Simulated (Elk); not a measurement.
## Deforming CsI

```
Cs I
1.0
     4.66521    0.00000    0.00000
     0.00000    4.66521    0.00000
     0.00000    0.00000    4.66521
Cs I
1 1
Cartesian
  0.0000 0.0000 0.0000
  2.3326 2.3326 2.3326
```

Atoms are numbered in the order listed.

The conventional cell has a = 4.665 Å, b = 4.665 Å, c = 4.665 Å, α = 90.00°, β = 90.00°, γ = 90.00°. Cs (atom 1) is surrounded by 8 I at 4.04 Å. I (atom 2) is surrounded by 8 Cs at 4.04 Å.

Structure from Materials Project entry mp-1056920 (possibly hypothetical), not relaxed further.

Spin–orbit coupling is left out, though it moves levels of the heavy atoms by tenths of an eV or more.

All numbers below come from DFT, PBE, all-electron APW+lo, Dirac cores, scalar-relativistic bands in Elk 11.2.3 with local patches.

Sampling and basis: a Γ-centred 5×5×5 k mesh, Fermi–Dirac smearing of 0.0272 eV, R·Kmax = 8 on the mean sphere radius, lmax = 10, no spin polarisation; Elk's stock basis has no local orbital for empty d or f shells, so empty levels can lie too high; no run of a second program bears this one out, and levels, gaps and moments can depend on Elk's basis and start.

x, y and z are the Cartesian axes of the cell as listed; fractional coordinates follow a strain, and an engineering shear is twice the off-diagonal strain component.

Vzz stands for the principal value of largest size of the field-gradient tensor, whatever its axis.

No spin–orbit coupling: at heavy atoms the gradients can be off by tens of per cent for that reason.

(1) With this change (atom 1 (Cs) moved by (0.0577, 0.0577, 0.0577) Å), what becomes of the field gradients and gap?

With x and y strained by -1 %, z held: Vzz in 10²¹ V/m²: Cs1 0 → -0.37 (η = 0.00), I2 0 → 0.61 (η = 0.00); gap on the k mesh 3.73 → 3.78 eV.

## Answers

(1) Vzz in 10²¹ V/m²: Cs1 0 → -0.06 (η = 0.00), I2 0 → -0.09 (η = 0.00); gap on the k mesh 3.73 → 3.74 eV.

Cost: 3 timed runs behind this (inputs of 2 atoms) took 34 to 67 s of wall time each, on one thread (processor not recorded).
